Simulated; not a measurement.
# Trends among crystals of one structure type (Pm-3m)

All 4 crystals share space group Pm-3m (No. 221) and the same kinds of sites, 2 atoms in the primitive cell. They are database entries and needn't be the stable phases. The set is a selection: crystals with an unstable lattice, a very soft shear in a metal or doubtful stress slopes were left out. Cells are relaxed by PAW under the functional.

Quantity: elastic moduli (Hill averages, relaxed ions; θ_D from sound speeds over directions). Level: r²SCAN, all-electron LAPW, scalar-relativistic.

```csv
crystal,cell (conventional),k mesh,smearing (eV)
SrCd,a = 4.044 Å,10×10×10,0.10
TlBr,a = 3.996 Å,6×6×6,none
SrTl,a = 4.065 Å,12×12×12,0.10
TlI,a = 4.243 Å,6×6×6,none
```

Problem. Rank them by B, lowest first.
A. SrTl
B. TlBr
C. TlI
D. SrCd

Solution. C (20.2 GPa), B (24.6 GPa), D (26.9 GPa), A (29.8 GPa).

All values:

```
crystal  B (GPa)  G (GPa)  C11 (GPa)  C44 (GPa)      ν  θ_D (K)
   SrCd     26.9     17.3       43.7       21.4  0.235      190
   TlBr     24.6     10.3       42.3        8.6  0.317      123
   SrTl     29.8     18.6       45.0       25.8  0.242      162
    TlI     20.2      8.6       37.1        6.6  0.313      107
```

Known limits: responses of metals move with mesh and smearing (SrCd, SrTl); no spin-orbit coupling on heavy atoms (TlBr, SrTl, TlI).

Timing: 4 timed runs behind this (r2SCAN elastic-constant; inputs of 2 atoms) took 64 s to 7.8 min of wall time each, on one thread of Arm Neoverse V2 or Intel Xeon Platinum 8488C (Sapphire Rapids). Launch command: `dft run input.yaml --threads 1 --pin off --max-ram 2560MiB --backend cpu --events-out ev --progress --plain --runs-dir out`. The hosts were shared, and the program was a development build.
